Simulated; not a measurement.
# Ca2CuBr2O2 (I4/mmm): a series of runs, part 2 of 2

### 4 Density of states, PBE+D4+U, spin-orbit coupling, no magnetisation (atoms moved at random, drawn with an rms of 0.15 Å)

input.yaml reads:

```yaml
crystal:
  lattice:
    - [-1.9375, 1.9375, 8.631995]
    - [1.9375, -1.9375, 8.631995]
    - [1.9375, 1.9375, -8.631995]
  atoms:
    - { symbol: Br, position_ang: [-0.202864, -0.066216, 14.271898837] }
    - { symbol: Br, position_ang: [-0.20659175, -0.08325825, 2.960912397] }
    - { symbol: Cu, position_ang: [0.1460565, 0.103543875, -0.008856427] }
    - { symbol: Ca, position_ang: [0.04836775, 0.040040375, 10.233402712] }
    - { symbol: Ca, position_ang: [0.052111, -0.042869125, 7.053859146] }
    - { symbol: O, position_ang: [1.910440875, -0.004467875, 0.045335238] }
    - { symbol: O, position_ang: [-0.15944075, 1.951593375, -0.01778191] }
hamiltonian:
  xc: pbe
  pseudopotentials: { kind: paw_fr }
  dispersion: d4
  hubbard:
    sites: [{ species: Cu, l: d, u_eff: 6.2 }]
    projectors: all-electron-atomic
magnetization:
  noncollinear: true
  spin_orbit: true
kpoints:
  mp_grid: { grid: [6, 6, 7] }
scf:
  occupations: { method: fermi_dirac, width: 0.05 }
  n_extra_bands: 17
output:
  forces: true
  stress: true
  eigenvalues: true
  dos: { projected: false, de: 0.05, nscf_kmesh: { grid: [9, 9, 11] } }
```

Potentials or basis: built-in PAW.

The run is started by

```
$ dft run input.yaml --threads 4 --pin off --max-ram 10240MiB --backend cpu --events-out ev --progress --plain --runs-dir out
```

The log of the run:

```text
Warning: RAYON_NUM_THREADS=4 ignored (pool sized by the plan → 4); use --threads N
basis.fft_grid_basis auto: the FFT boxes are laid along the combinations [[1, 0, 1], [0, 1, 1], [0, 0, 1]] of the cell's own vectors, 3.875, 3.875 and 9.056 Å long. The dense box has 27×27×64 points. Along the cell's own vectors, as sized, it would have 64×64×64, 5.62 times as many. basis.fft_grid_basis: typed keeps the cell's own vectors: state it where this run's energies or levels are differenced outside the engine with another run's, or held beside a run that keeps those vectors.
Br: projections on atomic orbitals take those of the free atom [Ar 3d10] 4s2 4p5, of charge +0.00 (hamiltonian.pseudopotentials.projection_atoms); the dataset's partial waves leave at most 2.5e-9 of an orbital's norm unspanned inside its sphere
Cu: projections on atomic orbitals take those of the free atom [Ne] 3s2 3p6 3d10 4s1, of charge +0.00 (hamiltonian.pseudopotentials.projection_atoms); the dataset's partial waves leave at most 2.0e-9 of an orbital's norm unspanned inside its sphere
Ca: projections on atomic orbitals take those of the free atom [Ne] 3s2 3p6 4s2, of charge +0.00 (hamiltonian.pseudopotentials.projection_atoms); the dataset's partial waves leave at most 1.1e-10 of an orbital's norm unspanned inside its sphere
O: projections on atomic orbitals take those of the free atom [He] 2s2 2p4, of charge +0.00 (hamiltonian.pseudopotentials.projection_atoms); the dataset's partial waves leave at most 1.5e-11 of an orbital's norm unspanned inside its sphere
scf.n_extra_bands = 17 over 65 filled bands (N_el = 65.0): the run solves 82 bands
Engine: dft, x86_64-unknown-linux-gnu
Pseudopotentials: kind: paw_fr
Pseudopotential: Br, paw_fr, valence charge 7, recommended cutoff 420 eV (normal), Br.paw#standard-fr
Pseudopotential: Cu, paw_fr, valence charge 19, recommended cutoff 420 eV (normal), Cu.paw#standard-fr
Pseudopotential: Ca, paw_fr, valence charge 10, recommended cutoff 420 eV (normal), Ca.paw#standard-fr
Pseudopotential: O, paw_fr, valence charge 6, recommended cutoff 420 eV (normal), O.paw#standard-fr
Functional definition: PBE
  parameter kappa = 0.804
  parameter beta = 0.06672455060314922
  exchange = pbe_x(kappa = kappa, mu = beta*pi^2/3)
  correlation = pbe_c(beta = beta)
non-collinear run that drives no moment, with spin-orbit: no starting moment large enough to seed its density (crystal.atoms[].spin), no starting occupations that ask for one, no magnetisation constraint and no magnetic field, so the semilocal B_xc is pinned to zero
Crystal: 7 atoms, lattice volume = 129.615 Å³
Basis set: ecut = 420 eV, 2561 PW (Γ), FFT grids on a1+a3, a2+a3, a3, exchange–correlation on 54×54×128 points (8 copies of the dense FFT grid, shifted against one another)
Bands: 82, of which v1, the nominal top of the filled ones, is band 65 counted from 1 (64 counted from 0)
Symmetry: 1 space group operations + 1 with time reversal
Magnetic group: BNS 1.2 (UNI 2), of the structure as read, at distance tolerance 5.1e-5 Å
k-points: 128 of 252 (time reversal used)
Projection manifold: j_resolved (fully-relativistic pseudo-atomic orbitals)
Non-local potential: Br, projectors of the file, l = 0: 2, l = 1: 4, l = 2: 4
[... 45 lines left out ...]
E sigma→0 (E₀):  -16969.644342 eV
Entropy (-TS):   -0.007166 eV (-1.024 meV/atom)
Fermi energy:    7.205627 eV
--- Per-component energies (eV) ---
  E_band       = -816.446222
  E_kinetic    = 1476.239165
  E_local      = -12141.970923  (includes V_loc(G=0)·N_el)
  E_nonlocal   = 760.261288
  E_hartree    = 5327.744859
  E_xc         = -1043.378015
  E_vxc        = -857.172169  (∫ρ·V_xc dr)
  E_hubbard    = 0.902037  (on-site DFT+U / exact-exchange correction)
  E_vhub       = -28.165354  (the Hubbard potential's part of the band-sum identity)
  E_paw        = -8193.189146  (= ΣΔE_a)
  E_vpaw       = -681.119464  (= ΣTr[D̂ρ^β])
  E_aug_tail   = 0.005059  (compensation charges beyond the density's cutoff)
  E_ewald      = -3154.704317
  E_disp       = -1.550767  (pairwise vdW)
  E_smearing   = -0.007166  (= −TS)
  E_closure    = -0.000000  (closes the sum)
  Σ components = -16969.647925   (vs F -16969.647925, Δ=0.00e0)
--- Hubbard shell moments (per corrected site; Tr N, ν in electrons; μ in μ_B) ---
  shell 0: Tr N=9.6693  μ_S=(+0.0000, -0.0000, +0.0000)  μ_L=(-0.0000, -0.0000, -0.0000)  μ=(-0.0000, -0.0000, -0.0000)  ν=0.0081 along (-0.013, -0.009, +1.000)
--- Forces (eV/Å), atoms counted from 1 ---
  atom   1  Br     0.28626376     0.03960757    -0.07670123
  atom   2  Br     0.39044282     0.22342557     0.26625225
  atom   3  Cu    -3.34286962    -1.35466539     0.01511227
  atom   4  Ca    -0.32822907    -0.14988560    -0.36132476
  atom   5  Ca    -0.30072452     0.14334857     0.22896092
  atom   6  O      2.41089652     0.10360229    -0.08998237
  atom   7  O      0.88424500     0.99456993     0.01798553
  max |Σ_I F_I| component: 3.03e-4 eV/Å
--- Stress (GPa, compression-positive) ---
        3.865895      -0.134717       0.450254
       -0.134717       0.953643       0.015022
        0.450254       0.015022       0.202185
  P = ⅓ Tr σ = 1.6739 GPa (16.739 kbar)
--- Band table (eV; the first three rows and the last of 128) ---
  k-point 0: bands = ["-104.0102", "-104.0102", "-63.1795", "-63.1795", "-60.7116", "-60.7116", "-60.4327", "-60.4327", "-32.7240", "-32.7240", "-32.6639", "-32.6639", "-14.2379", "-14.2379", "-13.9463", "-13.9463", "-13.7397", "-13.7397", "-13.6037", "-13.6037", "-13.5478", "-13.5478", "-13.5183", "-13.5183", "-10.8057", "-10.8057", "-10.1696", "-10.1696", "-7.5214", "-7.5214", "-7.2154", "-7.2154", "1.9548", "1.9548", "2.2880", "2.2880", "2.4415", "2.4415", "2.6893", "2.6893", "2.8103", "2.8103", "2.8897", "2.8897", "2.9723", "2.9723", "3.7589", "3.7589", "4.4111", "4.4111", "4.6702", "4.6702", "4.9745", "4.9745", "5.1783", "5.1783", "5.2959", "5.2959", "5.5446", "5.5446", "5.8914", "5.8914", "6.1551", "6.1551", "6.2779", "6.2779", "10.4709", "10.4709", "10.8350", "10.8350", "11.2961", "11.2961", "11.5324", "11.5324", "11.5977", "11.5977", "12.5449", "12.5449", "12.6622", "12.6622", "12.9993", "12.9993"]
  k-point 1: bands = ["-104.0100", "-104.0100", "-63.1795", "-63.1795", "-60.7116", "-60.7116", "-60.4327", "-60.4327", "-32.7226", "-32.7226", "-32.6644", "-32.6644", "-14.2090", "-14.1970", "-13.9858", "-13.9669", "-13.7555", "-13.7436", "-13.6506", "-13.6400", "-13.5674", "-13.5637", "-13.5339", "-13.5277", "-10.6703", "-10.6671", "-10.1375", "-10.1340", "-7.4328", "-7.4323", "-7.1681", "-7.1675", "1.4620", "1.5046", "1.9522", "2.0383", "2.1513", "2.2053", "2.3085", "2.3430", "2.4707", "2.5258", "2.8361", "2.8611", "3.5376", "3.5514", "4.1200", "4.1502", "4.3955", "4.4263", "4.5747", "4.6013", "4.8486", "4.8717", "4.9435", "4.9563", "5.1947", "5.2352", "5.2503", "5.2541", "5.7065", "5.7242", "5.8326", "5.8379", "6.8156", "6.8563", "11.2497", "11.2611", "11.3823", "11.3861", "11.6058", "11.6105", "11.8518", "11.8660", "12.0710", "12.0816", "12.2450", "12.2480", "12.6514", "12.6527", "12.7298", "12.7318"]
  k-point 2: bands = ["-104.0099", "-104.0099", "-63.1796", "-63.1795", "-60.7117", "-60.7117", "-60.4327", "-60.4327", "-32.7219", "-32.7217", "-32.6618", "-32.6616", "-14.1633", "-14.1337", "-14.0547", "-14.0168", "-13.7930", "-13.7663", "-13.7293", "-13.7021", "-13.6118", "-13.6072", "-13.5454", "-13.5376", "-10.3605", "-10.3563", "-10.0574", "-10.0527", "-7.2412", "-7.2404", "-7.0882", "-7.0873", "0.7705", "0.7862", "1.2488", "1.3491", "1.7125", "1.7381", "1.7641", "1.8687", "1.9508", "1.9819", "2.7275", "2.7289", "3.8616", "3.8802", "3.9845", "4.0091", "4.1210", "4.1571", "4.4971", "4.5416", "4.6797", "4.6867", "4.8719", "4.8748", "5.2747", "5.2845", "5.5495", "5.5569", "5.6509", "5.6838", "5.7339", "5.7484", "7.8975", "7.9237", "11.5222", "11.5228", "11.8616", "11.8633", "12.0369", "12.0405", "12.3938", "12.4073", "12.4461", "12.4627", "12.6958", "12.7041", "12.7185", "12.7251", "13.0030", "13.0108"]
  k-point 127: bands = ["-104.0101", "-104.0101", "-63.1795", "-63.1795", "-60.7116", "-60.7116", "-60.4327", "-60.4327", "-32.7236", "-32.7236", "-32.6642", "-32.6641", "-14.2294", "-14.2238", "-13.9596", "-13.9499", "-13.7447", "-13.7393", "-13.6171", "-13.6129", "-13.5542", "-13.5521", "-13.5245", "-13.5214", "-10.7698", "-10.7680", "-10.1617", "-10.1598", "-7.4923", "-7.4920", "-7.2080", "-7.2077", "1.7929", "1.8256", "2.2019", "2.2582", "2.3952", "2.4356", "2.4955", "2.5357", "2.7013", "2.7635", "2.9225", "2.9562", "3.0248", "3.0528", "3.8679", "3.8866", "4.5921", "4.6082", "4.7096", "4.7541", "4.8747", "4.9555", "4.9917", "5.0059", "5.2371", "5.2626", "5.4561", "5.4647", "5.6389", "5.6541", "6.0515", "6.0587", "6.4376", "6.4704", "10.7134", "10.7155", "10.8877", "10.8916", "11.6247", "11.6297", "11.8198", "11.8365", "11.9471", "11.9633", "12.5371", "12.5401", "12.5940", "12.5965", "12.6497", "12.6527"]
Occupation matrices written to <dir>
```

It took 4.3 min on 4 threads of Intel Xeon Platinum 8375C at 2.90GHz (Ice Lake), shared host; peak memory 7.5 GiB.

Results:

| Quantity | Value |
| --- | --- |
| Free energy | -16969.6479 eV |
| Pressure | 1.7 GPa |
| Largest force | 3.607 eV/Å |
| Band gap on the k mesh | none (metal or under the smearing width) |
| Density of states at the Fermi level | 0.96 states/eV per cell |

Forces on the atoms (eV/Å):
```
Br   0.286  0.040 -0.077
Br   0.390  0.223  0.266
Cu  -3.343 -1.355  0.015
Ca  -0.328 -0.150 -0.361
Ca  -0.301  0.143  0.229
O    2.411  0.104 -0.090
O    0.884  0.995  0.018
```

Levels at points of the mesh, in eV from the Fermi level:
| k point | band 63 | band 64 | band 65 | band 66 | band 67 | band 68 |
| --- | --- | --- | --- | --- | --- | --- |
| (0.00, 0.00, 0.00) | -1.05 | -1.05 | -0.93 | -0.93 | 3.27 | 3.27 |
| (0.00, -0.50, 0.00) | -1.26 | -1.26 | -0.31 | -0.31 | 3.73 | 3.73 |
| (-0.50, 0.00, 0.00) | -1.44 | -1.44 | -0.62 | -0.62 | 3.71 | 3.71 |
| (-0.50, -0.50, 0.00) | -1.09 | -1.09 | 1.76 | 1.76 | 4.05 | 4.05 |

States per cell in windows of 1 eV (zero at the Fermi level; states under -8 eV left out):
```
from (eV)  total
     -8.0   0.00
     -7.0   2.57
     -6.0   4.95
     -5.0   4.48
     -4.0   5.59
     -3.0   6.97
     -2.0   7.43
     -1.0   1.05
      0.0   0.65
      1.0   0.30
      2.0   0.00
      3.0   1.64
      4.0   5.57
      5.0   8.36
      6.0   0.42
      7.0   0.00
```

Caveat: the run has no spin polarisation; U without spin polarisation on a metal has little footing; pairwise dispersion overbinds metals, which lowers pressure and volume.

### 5 Summary

```tsv
task	level	potentials or basis	spin	U	cell	k mesh	cutoff (eV)	smearing	points for each segment of the path	hubbard projectors	double counting	other keys	gap on the mesh (eV)	pressure (GPa)	largest force (eV/Å)
band structure	r2SCAN	SPMS NC	off	-	as given	10 × 10 × 10	1034	methfessel-paxton 0.15 eV	10	-	-	scf.mixing.preconditioner = kerker_dos	none	-0.6	0.14
ladder of functionals	BLYP	built-in PAW	off	-	as given	10 × 10 × 10	420	tetrahedron	-	-	-	-	none	4.5	0.26
density of states	PBE+D4+U	built-in PAW	SOC, no magnetisation	Cu d U = 6.2 eV	atoms moved at random, drawn with an rms of 0.15 Å	6 × 6 × 7	420	fermi-dirac 0.05 eV	-	all-electron-atomic	fll (the default)	-	none	1.7	3.61
```

Caveats: an odd number of electrons without spin polarisation forces a metal (some runs); a magnetic or distorted state may lie lower (some runs); semilocal functionals often make such compounds metallic where correlation or magnetic order opens a gap, which also shifts bond lengths (some runs); the meta-GGA runs on potentials made for a GGA (some runs); the potentials were made for another functional, which shifts forces and pressure (some runs); the PAW data sets come from PBE, with cores solved anew for the run's functional, which leaves a small shift of forces and pressure (some runs); with tetrahedron occupations forces and stress needn't match the slope of the energy (some runs).

Absolute energies hang on the potentials; compare differences alone.
